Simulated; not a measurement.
# FePt3: convergence and cost

An exercise on one series of results from a longer session: the logs are not shown, and one member is left open.

Computed with an electronic-structure code (DFT PBE, scalar-relativistic, plane waves, PAW, unless a step's input says otherwise).

### Starting point

It takes space group Pm-3m (No. 221, cubic). The conventional cell has a = 3.864 Å, b = 3.864 Å, c = 3.864 Å, α = 90.00°, β = 90.00°, γ = 90.00°. Around Fe (site symmetry m-3m) lie 12 Pt at 2.73 Å. Around Pt (site symmetry 4/mmm) lie 4 Fe at 2.73 Å and 8 Pt at 2.73 Å.

Structure file:

```
Fe Pt
1.0
     3.86400    0.00000    0.00000
     0.00000    3.86400    0.00000
     0.00000    0.00000    3.86400
Fe Pt
1 3
Cartesian
  0.0000 0.0000 0.0000
  0.0000 1.9320 1.9320
  1.9320 0.0000 1.9320
  1.9320 1.9320 0.0000
```

The structure comes from the Crystallography Open Database; it is used as listed.

### The base input

Input file input.yaml:

```yaml
crystal:
  lattice:
    - [3.864, 0.0, 0.0]
    - [0.0, 3.864, 0.0]
    - [0.0, 0.0, 3.864]
  atoms:
    - { symbol: Fe, position: [0.0, 0.0, 0.0], spin: 3.64 }
    - { symbol: Pt, position: [0.0, 0.5, 0.5], spin: 0.47 }
    - { symbol: Pt, position: [0.5, 0.0, 0.5], spin: 0.47 }
    - { symbol: Pt, position: [0.5, 0.5, 0.0], spin: 0.47 }
basis:
  ecutwfc: 420
kpoints:
  mp_grid: { grid: [12, 12, 12] }
hamiltonian:
  xc: pbe
scf:
  occupations: { method: gaussian, width: 0.1 }
output:
  forces: true
  stress: true
  eigenvalues: true
  populations: true
magnetization:
  spin_polarized: true
```

Its results, from an earlier run: -10512.5631 eV/atom at zero smearing, pressure 9.20 GPa, largest force 0.000 eV/Å, no gap on the mesh, site moments Fe +3.27, Pt +0.38 (×3) μB, in 11 SCF cycles and 15 s.

Set-up of the first run:

Input file input.yaml:

```yaml
crystal:
  lattice:
    - [3.864, 0.0, 0.0]
    - [0.0, 3.864, 0.0]
    - [0.0, 0.0, 3.864]
  atoms:
    - { symbol: Fe, position: [0.0, 0.0, 0.0], spin: 3.6 }
    - { symbol: Pt, position: [0.0, 0.5, 0.5], spin: 0.42 }
    - { symbol: Pt, position: [0.5, 0.0, 0.5], spin: 0.42 }
    - { symbol: Pt, position: [0.5, 0.5, 0.0], spin: 0.42 }
basis:
  ecutwfc: 420
kpoints:
  mp_grid: { grid: [1, 1, 1] }
hamiltonian:
  xc: pbe
scf:
  occupations: { method: gaussian, width: 0.1 }
output:
  forces: true
  stress: true
  eigenvalues: true
  populations: true
magnetization:
  spin_polarized: true
```

Command:

```console
$ dft run input.yaml --threads 1 --pin off --max-ram 2560MiB --backend cpu --events-out ev --progress --plain --runs-dir out
```

Steps of the session up to this table: K-point mesh: 1×1×1; K-point mesh: 2×2×2; K-point mesh: 4×4×4; K-point mesh: 6×6×6; K-point mesh: 8×8×8; K-point mesh set to 10×10×10; K-point mesh set to 14×14×14; K-point mesh set to 16×16×16; K-point mesh: 18×18×18.

One table of the session follows, with a row left open; its other results are not shown here.

| mesh | ΔE (meV/atom) | pressure (GPa) | cell moment (μB) |
| --- | --- | --- | --- |
| 1×1×1 | 3761 | 77.36 | 10.00 |
| 2×2×2 | 62.5 | 3.03 | 3.24 |
| 4×4×4 | ? | ? | ? |
| 6×6×6 | 5.31 | 9.67 | 4.56 |
| 8×8×8 | 1.13 | 8.96 | 4.22 |
| 10×10×10 | -1.97 | 9.04 | 4.31 |
| 12×12×12 | -0.31 | 9.20 | 4.37 |
| 14×14×14 | 0.98 | 9.15 | 4.32 |
| 16×16×16 | 0.15 | 9.06 | 4.28 |
| 18×18×18 | 0.00 | 9.11 | 4.31 |

**Question.** Estimate the row for 4×4×4.

**Answer.** ΔE (meV/atom): -22.9; pressure (GPa): 8.86; cell moment (μB): 4.41. In the column «ΔE (meV/atom)» it is the lowest.

Caveats from the session: The error changes sign along the series, since a k mesh isn't variational, and a metal needs dense meshes to resolve its Fermi surface. Warnings in the runs' records: stability check not made.

Run times: 10 of the runs behind this (PBE single point; inputs of 4 atoms) took 0.84 to 36 s of wall time each (median 6.8 s), on one thread of AMD EPYC 9R45 (Zen 5) or Arm Neoverse V2. The hosts were shared with other jobs. The program was a development build.
